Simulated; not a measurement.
## Ni3Sn2S2 single point

input.yaml

```yaml
crystal:
  lattice:
    - [2.7110465, 1.5652225, 4.36493371]
    - [-2.7110465, 1.5652225, 4.36493371]
    - [0.0, -3.13044499, 4.36493371]
  atoms:
    - { symbol: Sn, position: [0.5, 0.5, 0.5] }
    - { symbol: S, position: [0.2178, 0.2178, 0.2178] }
    - { symbol: S, position: [0.7822, 0.7822, 0.7822] }
    - { symbol: Ni, position: [0.5, 0.5, 0.0] }
    - { symbol: Ni, position: [0.0, 0.5, 0.5] }
    - { symbol: Ni, position: [0.5, 0.0, 0.5] }
    - { symbol: Sn, position: [0.0, 0.0, 0.0] }
kpoints:
  mp_grid: { grid: [5, 5, 5], shift: [0, 0, 0] }
  band_path:
    path:
      - [0.0, 0.0, 0.0]
      - [0.5, 0.5, 0.5]
      - [0.74760866, 0.25239134, 0.5]
      - [0.5, -0.25239134, 0.25239134]
      - [0.5, 0.0, 0.0]
      - [0.0, 0.0, 0.0]
      - [0.37619567, -0.37619567, 0.0]
      - [0.62380433, 0.0, 0.37619567]
      - [0.5, 0.0, 0.5]
      - [0.0, 0.0, 0.0]
    npoints: 6
magnetization:
  spin_polarized: true
scf:
  occupations: { method: fermi_dirac }
  lower_state_search: "off"
  max_iter: 200
hamiltonian:
  pseudopotentials: { kind: paw }
  xc: r2scan
basis:
  ecutwfc: 500
  fft_grid_basis: typed
output:
  forces: true
  stress: true
  eigenvalues: true
  bader: true
  populations: true
  elf: true
  write_potential: true
  volumetric_format: npy
  dos:
    e_range: [-12, 8]
    de: 0.05
    projected: { site_lists: { Ni: [Ni], S: [S], Sn: [Sn] } }
checkpoint:
  read: saved_state
```

The run starts from an earlier solution of this cell. The state carries no moments; the state need not be the lowest.

Excerpt of what it printed:

```
SCF iter   1: F=-31427.5061 eV  Δρ=8.30e-3  dr2=2.22e-2  dr2_τ=2.81e-3  dr2_m=0.00e0  M=0.000 μB ∫|m|=0.000 μB
SCF iter   2: F=-31427.5161 eV  Δρ=5.91e-3  dr2=9.78e-3  dr2_τ=2.56e-3  dr2_m=0.00e0  M=0.000 μB ∫|m|=0.000 μB
SCF iter   3: F=-31427.5171 eV  Δρ=3.03e-3  dr2=5.51e-3  dr2_τ=7.08e-4  dr2_m=0.00e0  M=0.000 μB ∫|m|=0.000 μB
SCF iter   4: F=-31427.5214 eV  Δρ=2.35e-4  dr2=1.53e-4  dr2_τ=6.80e-6  dr2_m=0.00e0  M=0.000 μB ∫|m|=0.000 μB
SCF iter   5: F=-31427.5214 eV  Δρ=6.71e-5  dr2=3.03e-5  dr2_τ=2.11e-7  dr2_m=0.00e0  M=0.000 μB ∫|m|=0.000 μB
SCF iter   6: F=-31427.5214 eV  Δρ=2.70e-5  dr2=4.14e-6  dr2_τ=2.42e-8  dr2_m=0.00e0  M=0.000 μB ∫|m|=0.000 μB
SCF iter   7: F=-31427.5214 eV  Δρ=1.32e-5  dr2=7.23e-7  dr2_τ=1.85e-9  dr2_m=0.00e0  M=0.000 μB ∫|m|=0.000 μB
SCF iter   8: F=-31427.5214 eV  Δρ=1.09e-5  dr2=3.80e-7  dr2_τ=7.14e-10  dr2_m=0.00e0  M=0.000 μB ∫|m|=0.000 μB
SCF iter   9: F=-31427.5214 eV  Δρ=1.48e-6  dr2=6.68e-9  dr2_τ=7.96e-11  dr2_m=0.00e0  M=0.000 μB ∫|m|=0.000 μB
Magnetization: 0.0000 μB (47.0000 up, 47.0000 down)
Absolute magnetization: 0.0000 μB (∫|ρ↑−ρ↓|)
Spin contamination: 0.0000 ħ² per cell (⟨S²⟩ above its minimum at these occupations)
Per-site moments (μB) at R_I (Å): [(0.0, 1.1079), (0.0, 0.8980), (0.0, 0.8980), (0.0, 0.8980), (0.0, 0.8980), (0.0, 0.8980), (0.0, 1.1183)]
Free energy (F): -31427.5214 eV
Harris-Foulkes:  -31427.5214 eV  (|F-HF|=3.06e-10)
Internal energy: -31427.4229 eV  (E = F + TS)
E sigma→0 (E₀):  -31427.4722 eV
Entropy (-TS):   -0.0985 eV (-14.069 meV/atom)
Fermi energy:    13.6261 eV
--- Per-component energies (eV) ---
  E_band       = -1220.0604
  E_kinetic    = 1446.1589
  E_local      = -15887.0506  (includes V_loc(G=0)·N_el)
  E_nonlocal   = 1927.4485
  E_hartree    = 7222.1753
  E_xc         = -1171.4168
  E_vxc        = -751.6927  (∫ρ·V_xc dr)
  E_paw        = -14485.2436  (= ΣΔE_a)
  E_vpaw       = -2447.1619  (= ΣTr[D̂ρ^β])
  E_aug_tail   = 0.0007  (compensation charges beyond the density's cutoff)
  E_vtau       = 47.8776  (kinetic-family band-sum trace: ∫τ·v_τ [+ j·A + Jᵃ·Aᵃ] dr)
  E_ewald      = -10479.8463
  E_core_change = 0.3509  (= ΣΔE_core)
  E_smearing   = -0.0985  (= −TS)
--- Forces (eV/Å), atoms counted from 1 ---
  atom   1  Sn     0.0000     0.0000     0.0000
  atom   2  S      0.0000     0.0000     0.2328
  atom   3  S      0.0000     0.0000    -0.2328
  atom   4  Ni     0.0000     0.0000     0.0000
  atom   5  Ni     0.0000     0.0000     0.0000
  atom   6  Ni     0.0000     0.0000     0.0000
  atom   7  Sn     0.0000     0.0000     0.0000
--- Stress (GPa, compression-positive) ---
        1.9416       0.0000       0.0000
        0.0000       1.9416       0.0000
        0.0000       0.0000       0.8507
  P = ⅓ Tr σ = 1.5779 GPa (15.779 kbar)
--- Löwdin populations: 7 sites ---
  site symbol       q [e]    m [muB]
     0     Sn     14.0420     0.0000
     1      S      6.3266     0.0000
     2      S      6.3266     0.0000
     3     Ni     17.5135     0.0000
     4     Ni     17.5135     0.0000
     5     Ni     17.5135     0.0000
     6     Sn     14.0730     0.0000
  spilling = 0.0074 (of n_electrons = 94.0000)
--- Bader charges: 7 sites ---
  site symbol  charge [e]  shift [e]    m [muB]
     0     Sn      0.6795     0.0015     0.0000
     1      S     -0.7879     0.0021     0.0000
     2      S     -0.7879     0.0021     0.0000
     3     Ni      0.0731     0.0005     0.0000
     4     Ni      0.0731     0.0005     0.0000
     5     Ni      0.0731     0.0005     0.0000
     6     Sn      0.6769     0.0012     0.0000
```

Origin: a database entry at a rescaled volume. Caveats: the input typed no starting moments.

The run behind this (7 atoms in its input) took 2 min of wall time on one thread (processor not recorded). The program was a development build.
